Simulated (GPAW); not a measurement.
Crystal: GdS.

```
Gd S
1.0
     0.00000    2.79560    2.79560
     2.79560    0.00000    2.79560
     2.79560    2.79560    0.00000
Gd S
1 1
Direct
  0.00000 0.00000 0.00000
  0.50000 0.50000 0.50000
```

The cell comes from a database or a generator and needn't be the stable form of this composition.

```yaml
Program: GPAW 26.7.0
Task: single point
Functional: PBE
Potentials_or_basis: GPAW PAW data sets (gpaw-data 1.2.1)
Cutoff: 800 eV
Basis: pw
k_mesh: 8 × 8 × 8
Occupations: fermi-dirac, width 0.05 eV
Spin: collinear spin, ferromagnetic start
Starting_moments: "[7.0, 0.0] μB"
```

On this cell: pressure 0.7 GPa; largest force zero by symmetry; net moment 6.76 μB per cell; site moments Gd +6.70; S -0.03 μB; band gap on the k mesh none (metal or under the smearing width).

The same run follows on a disturbed copy (atoms moved at random, drawn with an rms of 0.05 Å):

```
Gd S
1.0
     0.00000    2.79560    2.79560
     2.79560    0.00000    2.79560
     2.79560    2.79560    0.00000
Gd S
1 1
Direct
  0.99187 0.98908 0.01195
  0.49044 0.49300 0.50811
```

Q: What does the disturbed cell give?

A: The energy (extrapolated to zero smearing) moves by +0.5 meV/atom; pressure 0.7 GPa; largest force 0.116 eV/Å; net moment 6.76 μB per cell; site moments Gd +6.70; S -0.03 μB; band gap on the k mesh none (metal or under the smearing width).

Forces in eV/Å, atoms in the order of the input:
```
Gd   0.002 -0.105  0.050
S   -0.002  0.105 -0.050
```

Caveats: one-centre terms of the f shell are cut off; spin-orbit coupling is left out, which moves the levels of the heavy elements; a cell with one magnetic atom can't hold antiferromagnetic order, which such compounds often take; without U or exact exchange the f levels are misplaced, which can shift volumes.

Timing: of two timed runs behind this (PBE single point; inputs of 2 atoms), the shorter took 2.3 min of wall time and the longer 19 min, on one thread of Arm Neoverse V1. The hosts were shared with other jobs.
